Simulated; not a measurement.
Working through a scan of one input key of HgPPd5, space group P4/mmm

Computed with an electronic-structure code, Python API.

Notebook, run cell by cell (the value of a cell's last expression is shown):

```python
import warnings

import dft as az
```

```python
warnings.simplefilter("ignore", az.DeckWarning)
```

```python
cell = (
    az.Lattice.of((3.95086133, 0.0, 0.0), (0.0, 3.95086133, 0.0), (0.0, 0.0, 7.06051148))
    .atom("Hg", (0.5, 0.5, 0.0))
    .atom("P", (0.0, 0.0, 0.5))
    .atom("Pd", (0.0, 0.5, 0.30289428))
    .atom("Pd", (0.0, 0.5, 0.69710572))
    .atom("Pd", (0.5, 0.0, 0.30289428))
    .atom("Pd", (0.5, 0.0, 0.69710572))
    .atom("Pd", (0.0, 0.0, 0.0))
)
```

```python
cell.resolved().sites[-1]
```

    Site(symbol='Pd', position=(0.0, 0.0, 0.0), moment=None, axis=None, held=None, saved=None)

```python
model = (
    cell.calculation()
    .functional("lda")
    .kpoints(7, 7, 4)
    .occupations("Gaussian", width=0.1)
    .band_table()
)
typed = model.input()
rows = []
for value in [0.1, 0.3, 0.6]:
    edited = typed.set(az.key.scf.mixing.beta, value)
    summary = az.Session.from_dict(edited).plan().execute().report
    rows.append((value, summary["free_energy_ev"], summary["n_iterations"], len(summary["eigenvalues_ev"][0]) if "eigenvalues_ev" in summary else 0))
print("          beta            F eV      iterations    bands listed")
for row in rows:
    print(f"{str(row[0]):>14s}  {row[1]:14.5f}  {row[2]:14d}  {row[3]:14d}")
```

              beta            F eV      iterations    bands listed
               0.1    -48474.16654              10              69
               0.3    -48474.16654               9              69
               0.6    -48474.16654               9              69

Total energies depend on the potentials; only differences at equal settings carry meaning. A total without «per atom» is that of the whole cell that was run. The run is spin-unpolarised. The mesh is modest for a metal, so energies can be off by several to tens of meV an atom and pressures by half a GPa or more; differences at equal mesh fare better. Spin-orbit coupling, which matters for elements this heavy, is left out. The structure comes from a database of computed cells and needn't be a stable or known phase. Run time: 41 s on 1 thread of Arm Neoverse V1, on a shared host, peak memory 0.5 GiB.
